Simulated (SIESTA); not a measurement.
Input of a SIESTA 5.4.2 run:

The input run.py:

```python
from ase.spacegroup import crystal
from ase.calculators.siesta import Siesta
from ase.units import Ry, GPa

atoms = crystal(
    ['P', 'Al'],
    basis=[(0.25, 0.25, 0.25), (0.0, 0.0, 0.0)],
    spacegroup=216,  # F-43m
    cellpar=[5.451, 5.451, 5.451, 90.0, 90.0, 90.0],
)

fdf = {
    'SCFMustConverge': False,
    'OccupationFunction': 'FD',
    'ElectronicTemperature': '0.05 eV',
    'MaxSCFIterations': '120',
    'SCF.Mixer.Method': 'Pulay',
    'SCF.Mixer.Weight': '0.25',
    'SCF.Mixer.History': '8',
    'SCF.DM.Tolerance': '5.0e-05',
    'SCF.H.Tolerance': '1.0e-03 eV',
    'WriteForces': 'true',
    'Charge.Mulliken': 'end',
    'BandLinesScale': 'ReciprocalLatticeVectors',
    'BandLines': ['  1    0.000000   0.000000   0.000000  \\Gamma', ' 11    0.000000   0.500000   0.000000  X', ' 11    0.500000   0.500000   0.000000  M', ' 15    0.000000   0.000000   0.000000  \\Gamma', ' 18    0.500000   0.500000   0.500000  R', ' 15    0.000000   0.500000   0.000000  X', '  1    0.500000   0.500000   0.000000  M', ' 11    0.500000   0.500000   0.500000  R'],
}
calc = Siesta(
    label="AlP",
    command="siesta < PREFIX.fdf > PREFIX.out",
    pseudo_path="pseudos",
    pseudo_qualifier="",
    xc=('GGA', 'PBE'),
    basis_set="DZP",
    mesh_cutoff=500 * Ry,
    energy_shift=0.003 * Ry,
    kpts=[5, 5, 5],
    spin="non-polarized",
    fdf_arguments=fdf,
)
atoms.calc = calc

print(f"energy = {atoms.get_potential_energy():.6f} eV")
free = atoms.get_potential_energy(force_consistent=True)
print(f"free energy = {free:.6f} eV")
print("forces (eV/A):")
print(atoms.get_forces(apply_constraint=False).round(6))
print("stress (GPa, Voigt order, tension positive):", (atoms.get_stress() / GPa).round(4))
```

Potentials or basis: PseudoDojo 0.4 stringent (PBE files), DZP (energy shift 0.003 Ry).

Command:

```bash
$ python run.py
```

(1) Estimate the pressure.

(2) Predict the band gap on the k mesh.

(3) Estimate the band gap along the path.

Answers

(1) 3.6 GPa.

(2) 1.56 eV.

(3) 1.56 eV.

Caveat: the basis of atomic orbitals isn't converged, which shifts pressures, moduli and gaps.

**Measured values to compare with.**

From a printed reference work, monograph, for a bulk crystal of AlP at 300 K: band gap 2.45 eV.

Measured gap of AlP: 2.45 eV (300 K; a printed reference work, monograph). This calculation gives 1.56 eV (-0.89 eV). 2 values of this kind are on record (2.45 to 2.505 eV); this one was drawn at random. The value is that of PBE in an atomic basis (PseudoDojo 0.4 stringent (PBE files), DZP (energy shift 0.003 Ry)), whose error adds to the functional's,, without temperature or zero-point motion. Semilocal functionals fall short of measured gaps as a rule.

The PBE band structure behind this (8 atoms in its input) needed 2.8 min (wall time) on one thread of Intel Xeon Platinum 8488C (Sapphire Rapids). The host was shared with other jobs, which can slow a run.
